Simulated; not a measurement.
# CdO2: single point with PBE

The system is CdO2.

```
CELL_PARAMETERS angstrom
3.47623 0.00000 0.00000
-1.73811 3.01050 0.00000
0.00000 0.00000 4.14808
ATOMIC_POSITIONS crystal
Cd 0.00000 0.00000 0.00000
O 0.33333 0.66667 0.24422
O 0.66667 0.33333 0.75578
```

The cell comes from a database or a generator and needn't be the stable form of this composition.

| Item | Value |
| --- | --- |
| Program | unnamed code |
| Task | single point |
| Functional | PBE |
| Potentials or basis | built-in PAW |
| Cutoff | 420 eV (not typed: the program's choice for these potentials) |
| k mesh | 9 × 9 × 7 |
| Occupations | gaussian, width 0.03 eV |
| Spin | no spin polarisation |

* Pressure: -5.5 GPa
* Largest force: 0.064 eV/Å
* Band gap on the k mesh: none (metal or under the smearing width)

Forces on the atoms (eV/Å):
```
Cd   0.000  0.000  0.000
O    0.000  0.000 -0.064
O    0.000  0.000  0.064
```

Levels at points of the mesh, in eV from the Fermi level:
```csv
k point,band 14,band 15,band 16,band 17,band 18,band 19
"(0.00, 0.00, 0.00)",-0.93,-0.06,-0.06,0.04,3.36,8.57
```

Run time: 2.5 s on 2 threads of Arm Neoverse V1 (shared host), peak memory 0.34 GiB.

Caveat: the pressure holds a Pulay correction of +0.6 GPa for the finite cutoff.
